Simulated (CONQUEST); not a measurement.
TePd:

```xyz
8
Lattice="4.1521 0.0000 0.0000 0.0000 5.6719 0.0000 0.0000 0.0000 7.1916" Properties=species:S:1:pos:R:3 pbc="T T T"
Te    0.0000    4.2539    2.3972
Te    2.0760    4.2539    5.9930
Te    0.0000    1.4180    4.7944
Te    2.0760    1.4180    1.1986
Pd    0.0000    2.8359    0.0000
Pd    2.0760    2.8359    3.5958
Pd    0.0000    0.0000    0.0000
Pd    2.0760    0.0000    3.5958
```

Base run:

* Program: CONQUEST 1.3
* Functional: PBE
* Potentials or basis: PseudoDojo NC PBE, DZ, grid cutoff 120 Ha
* k mesh: 5 × 4 × 3
* Occupations: fermi-dirac, width 0.05 eV
* Spin: no spin polarisation

Its results: band gap on the k mesh none (metal or under the smearing width); pressure 7.6 GPa.

The run is repeated on the same cell with these changes: potentials or basis from PseudoDojo NC PBE, DZ, grid cutoff 120 Ha to PseudoDojo NC PBE, SZP, grid cutoff 120 Ha. What comes out?

Band gap on the k mesh none (metal or under the smearing width); pressure 9.6 GPa.

Caveats: the atomic basis is small; the box holds several primitive cells, so bands are folded and the points are those of the box's own zone; the basis of atomic orbitals isn't converged, which shifts pressures, moduli and gaps.

Time and hardware: of two timed runs behind this (PBE single point), the shorter took 51 s of wall time and the longer 59 s, on one thread of Intel Xeon Platinum 8488C (Sapphire Rapids). Launch command: `OMP_NUM_THREADS=1 Conquest`. The hosts were shared with other jobs.
